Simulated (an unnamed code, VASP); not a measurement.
One calculation of TePt, two programs

```
CELL_PARAMETERS angstrom
4.11100 0.00000 0.00000
-2.05550 3.56023 0.00000
0.00000 0.00000 5.44600
ATOMIC_POSITIONS crystal
Te 0.33333 0.66667 0.25000
Te 0.66667 0.33333 0.75000
Pt 0.00000 0.00000 0.00000
Pt 0.00000 0.00000 0.50000
```

Measurements of this composition are mostly on another form, of space group No. 166.

Alike in both runs: task single point; functional PBE; k mesh 10 × 10 × 7; occupations fermi-dirac, width 0.05 eV; no spin polarisation.

|  | VASP | unnamed code |
| --- | --- | --- |
| version | VASP 6.6.1 | unnamed code |
| potentials or method | VASP PAW PBE potentials, release 64 (Te, Pt), cutoff 520 eV | all-electron LAPW, scalar-relativistic |

```csv
,VASP,unnamed code,unnamed code less VASP
pressure (GPa),17.7,18.0,+0.28
largest component of the traceless stress (GPa),0.25,0.25,-0.006
```

The unnamed code ran all-electron here, so the differences hold the error of VASP's frozen core and of both bases.

Caveats: so large a pressure means that the cell lies far from this level's equilibrium, or that cutoff or potentials fall short (VASP). The runs have no spin-orbit coupling, so splittings on Pt, Te are missing.
